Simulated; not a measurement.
All cells below were computed with PBE (plane-wave PAW, no spin polarisation, atoms fixed as given).

Problem. Rank them by formation energy per atom at these unrelaxed geometries, against the elements' usual phases, most negative first.
A.
NaI (420 eV, 7×7×7 mesh on the cell that ran, as a rule the primitive one, fermi-dirac 0.1 eV)
```
Na I
1.0
     0.00000    3.24353    3.24353
     3.24353    0.00000    3.24353
     3.24353    3.24353    0.00000
Na I
1 1
Direct
  0.00000 0.00000 0.00000
  0.50000 0.50000 0.50000
```
B.
CuS (420 eV, 4×9×9 mesh on the cell that ran, as a rule the primitive one, fermi-dirac 0.1 eV)
```cif
data_structure
_symmetry_space_group_name_H-M 'Pnma'
_symmetry_Int_Tables_number 62
_cell_length_a 10.2691
_cell_length_b 3.6740
_cell_length_c 3.8482
_cell_angle_alpha 90.000
_cell_angle_beta 90.000
_cell_angle_gamma 90.000
_cell_volume 145.19
loop_
_atom_site_label
_atom_site_type_symbol
_atom_site_symmetry_multiplicity
_atom_site_Wyckoff_symbol
_atom_site_fract_x
_atom_site_fract_y
_atom_site_fract_z
_atom_site_occupancy
Cu1 Cu 4 c 0.12200 0.25000 0.09810 1
S1 S 4 c 0.85070 0.25000 0.47900 1
```
C.
GaP (420 eV, 8×8×8 mesh on the cell that ran, as a rule the primitive one, fermi-dirac 0.1 eV)
```
Ga P
1.0
     0.00000    2.74514    2.74514
     2.74514    0.00000    2.74514
     2.74514    2.74514    0.00000
Ga P
1 1
Direct
  0.00000 0.00000 0.00000
  0.25000 0.25000 0.25000
```

Solution. A (-1.28 eV), C (-0.43 eV), B (0.26 eV).

Origins: CuS, a known structure type with other elements, at an estimated volume; GaP, a known structure type with other elements, at an estimated volume; NaI, a database entry at a rescaled volume. Caveats for one or more cells: many states at the Fermi level without spin polarisation, so a magnetic state may lie lower; no spin-orbit coupling, which can shift this gap by tenths of an eV.

Cost: 3 timed runs behind this (inputs of 2 to 8 atoms) took 11 s to 2.2 min of wall time each, on one thread (processor not recorded). The program was a development build.
